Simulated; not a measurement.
**TiS: how well frozen cores do**

Does the method matter for TiS? The same cell, functional and mesh are run with all-electron LAPW, frozen-core PAW and all-electron PAW on datasets made for the crystal.

Method: DFT r²SCAN, scalar-relativistic.

### 1 The starting structure

Symmetry: P6_3/mmc, No. 194, hexagonal system. The conventional cell has a = 3.267 Å, b = 3.267 Å, c = 6.431 Å, α = 90.00°, β = 90.00°, γ = 120.00°. Around Ti (site symmetry -3m) lie 6 S at 2.48 Å. Around S (site symmetry -6m2) lie 6 Ti at 2.48 Å.

Coordinates:

```
CELL_PARAMETERS angstrom
3.26729 0.00000 0.00000
-1.63364 2.82955 0.00000
0.00000 0.00000 6.43148
ATOMIC_POSITIONS crystal
Ti 0.00000 0.00000 0.00000
Ti 0.00000 0.00000 0.50000
S 0.33333 0.66667 0.25000
S 0.66667 0.33333 0.75000
```

The cell is one relaxed in the Materials Project, used as it stands.

Atoms are numbered in the order of the input: Ti1, Ti2, S3, S4.

### 2 All-electron LAPW

Input file input.yaml:

```yaml
crystal:
  lattice:
    - [3.2672886096, 0.0, 0.0]
    - [-1.6336443048, 2.8295549374, 0.0]
    - [0.0, 0.0, 6.43147972]
  atoms:
    - { symbol: Ti, position: [0.0, 0.0, 0.0] }
    - { symbol: Ti, position: [0.0, 0.0, 0.5] }
    - { symbol: S, position: [0.3333333333, 0.6666666667, 0.25] }
    - { symbol: S, position: [0.6666666667, 0.3333333333, 0.75] }
kpoints:
  mp_grid: { grid: [13, 13, 6] }
  band_path:
    path:
      - [0.0, 0.0, 0.0]
      - [0.5, 0.0, 0.0]
      - [0.3333333333, 0.3333333333, 0.0]
      - [0.0, 0.0, 0.0]
      - [0.0, 0.0, 0.5]
      - [0.5, 0.0, 0.5]
      - [0.3333333333, 0.3333333333, 0.5]
      - [0.0, 0.0, 0.5]
      - [0.5, 0.0, 0.5]
    npoints: 8
scf:
  occupations: { method: fermi_dirac, width: 0.03 }
hamiltonian:
  xc: r2scan
  pseudopotentials: { kind: all_electron, lapw: { basis_error: 0.001 } }
output:
  forces: true
  stress: true
  eigenvalues: true
  populations: true
  dos: { projected: true, de: 0.2, e_range: [-14, 8] }
```

### 3 Frozen-core PAW

input.yaml, as its differences from that of step 2:

```diff
@@ -28,3 +28,3 @@
   xc: r2scan
-  pseudopotentials: { kind: all_electron, lapw: { basis_error: 0.001 } }
+  pseudopotentials: { kind: paw }
 output:
@@ -33,3 +33,5 @@
   eigenvalues: true
+  efg: { contact_densities: true }
   populations: true
+  bader: true
   dos: { projected: true, de: 0.2, e_range: [-14, 8] }
```

### 4 All-electron PAW on datasets made for the crystal

input.yaml, as its differences from that of step 3:

```diff
@@ -28,3 +28,3 @@
   xc: r2scan
-  pseudopotentials: { kind: paw }
+  pseudopotentials: { kind: all_electron, datasets: crystal }
 output:
@@ -34,4 +34 @@
   efg: { contact_densities: true }
-  populations: true
-  bader: true
-  dos: { projected: true, de: 0.2, e_range: [-14, 8] }
```

(Steps that only read results are left out.)

Before running it: what results should come out? Wanted: pressure; gap; Bader charges.

As calculated:

```
           quantity                                              value
           pressure  LAPW -0.44, PAW -0.44, crystal datasets -0.44 GPa
         gap (LAPW)                                               none
Bader charges (PAW)                              Ti1 +1.47, S3 -1.47 e
```

The pressure is within half a GPa of zero, so the volume is close to equilibrium at this level. There is no gap at this level: the crystal is a metal or semimetal here, or the functional closes a real gap. Within 0.3 eV of the Fermi level the largest projected share is Ti 3d (95 %). The projection holds only the free atom's occupied shells (Ti 4s, Ti 3d, S 3s, S 3p in this range). The field gradient at S3, the largest by crystal datasets, is 2.62 by PAW and 2.62 by crystal datasets (10²¹ V/m²), within 5 %. PAW lies less than 0.01 GPa from LAPW in pressure.

Timing: 3 timed runs behind this (inputs of 4 atoms) took 47 to 58 s of wall time each, on one thread (processor not recorded). The program was a development build.
